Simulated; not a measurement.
A plane-wave DFT run (scalar-relativistic PAW potentials unless the input names others): input and command.

```yaml
crystal:
  lattice:
    - [0.0, 1.19250069, 1.19250069]
    - [1.19250069, 0.0, 1.19250069]
    - [1.19250069, 1.19250069, 0.0]
  atoms:
    - { symbol: Ga, position: [0.0, 0.0, 0.0] }
    - { symbol: "N", position: [0.7999223296, 0.7000776704, 0.7000776704] }
basis:
  ecutwfc: 420
kpoints:
  mp_grid: { grid: [10, 10, 10] }
hamiltonian:
  xc: lda
scf:
  occupations: { method: gaussian, width: 0.05 }
  max_iter: 75
output:
  forces: true
  eigenvalues: true
  stress: true
```

```bash
dft run input.yaml --threads 1 --pin off --max-ram 1228MiB --backend cpu --events-out ev --progress --plain --runs-dir out
```

Abridged log:
```
Pseudopotentials: kind: paw
Pseudopotential: Ga, paw, valence charge 13, recommended cutoff 420 eV (normal)
Pseudopotential: N, paw, valence charge 5, recommended cutoff 420 eV (normal)
Functional definition: SPW92
Crystal: 2 atoms, lattice volume = 3.392 Å³
Basis set: ecut = 420 eV, 59 PW (Γ)
Bands: 13, of which v1, the nominal top of the filled ones, is band 9 counted from 1 (8 counted from 0)
Symmetry: 4 space group operations
Space group: Imm2 (ITA 44), of the structure as read, at distance tolerance 1.5e-5 Å
k-points: 171 of 1000 (time reversal used)
Initial density: superposition of atomic densities (neutral atoms: chi_scale 0, normalization atom), corrected by the library's trained network
Initial wavefunctions: pseudopotential atomic-orbital guess
Functional: x = slater, c = lda
SCF iter   1: F=—  HF=-3905.573321 eV  |F-HF|=—  |Δ(HF+E_count)|=         —  Δρ=2.05e0  dr2=5.24e1  ethr=1.77e-3  ⟨swp⟩=11.8  Hψ=24040  notcnv=0
SCF iter   2: F=—  HF=-3889.001386 eV  |F-HF|=—  |Δ(HF+E_count)|=    1.66e1  Δρ=6.39e-1  dr2=4.16e0  ethr=1.77e-3  ⟨swp⟩=12.6  Hψ=16196  notcnv=0  defer=81
SCF iter   3: F=—  HF=-3890.003641 eV  |F-HF|=—  |Δ(HF+E_count)|=    1.00e0  Δρ=2.35e-1  dr2=5.88e-1  ethr=1.77e-3  ⟨swp⟩=8.9  Hψ=9974  notcnv=0  defer=42
SCF iter   4: F=—  HF=-3890.008947 eV  |F-HF|=—  |Δ(HF+E_count)|=   5.31e-3  Δρ=2.31e-2  dr2=6.68e-3  ethr=1.77e-3  ⟨swp⟩=6.0  Hψ=7731  notcnv=0  defer=22
SCF iter   5: F=—  HF=-3890.001719 eV  |F-HF|=—  |Δ(HF+E_count)|=   7.23e-3  Δρ=5.17e-3  dr2=2.32e-4  ethr=3.71e-5  ⟨swp⟩=5.9  Hψ=8998  notcnv=0  defer=15
SCF iter   6: F=—  HF=-3890.002025 eV  |F-HF|=—  |Δ(HF+E_count)|=   3.06e-4  Δρ=5.27e-4  dr2=2.43e-6  ethr=1.29e-6  ⟨swp⟩=4.9  Hψ=6325  notcnv=0  defer=10
SCF iter   7: F=—  HF=-3890.002033 eV  |F-HF|=—  |Δ(HF+E_count)|=   7.74e-6  Δρ=1.22e-4  dr2=1.90e-7  ethr=5.56e-10  ⟨swp⟩=33.6  Hψ=36402  notcnv=0
SCF iter   8: F=-3890.002033 eV  HF=-3890.002033 eV  |F-HF|=1.33e-9  |Δ(HF+E_count)|=   7.51e-8  Δρ=1.32e-5  dr2=1.94e-9  ethr=5.56e-10  ⟨swp⟩=14.9  Hψ=18103  notcnv=0
SCF 1 converged in 8 iterations: F = -3890.002033 eV  dr2 = 1.94e-9
SCF converged after 8 iterations
Free energy (F): -3890.002033 eV
Harris-Foulkes:  -3890.002033 eV  (|F-HF|=1.33e-9)
Internal energy: -3890.001449 eV  (E = F + TS)
E sigma→0 (E₀):  -3890.001741 eV
Entropy (-TS):   -0.000584 eV (-0.292 meV/atom)
Fermi energy:    91.277012 eV
--- Forces (eV/Å), atoms counted from 1 ---
  atom   1  Ga   -36.59218333     0.00000000     0.00000000
  atom   2  N     36.59224991     0.00000000     0.00000000
--- Stress (GPa, compression-positive) ---
    14030.248896       0.000000       0.000000
        0.000000   14967.876353   -2954.910859
        0.000000   -2954.910859   14967.876353
  P = ⅓ Tr σ = 14655.3339 GPa (146553.339 kbar)
```

**Question.** The run was meant for a cell not far from equilibrium. Find the fault.

**Answer.** The fault is a lattice far too small (lattice vectors times 0.529). Setting it back cures it. The run converged all the same, with an energy at zero smearing 95.9 eV/atom above the reference's, pressure 14655.33 GPa, largest force 36.592 eV/Å, no gap on the mesh, so convergence alone doesn't show that an input is right. A reference run of the cell with lattice vectors 0.0000 2.2535 2.2535; 2.2535 0.0000 2.2535; 2.2535 2.2535 0.0000 Å and the atoms in their places converged with pressure -1.64 GPa, largest force 2.487 eV/Å, gap on the mesh 1.47 eV.

Time and hardware: 3 timed runs behind this (inputs of 2 atoms) needed 3.9 to 8.6 s of wall time each, on one thread (processor not recorded). The program was a development build.
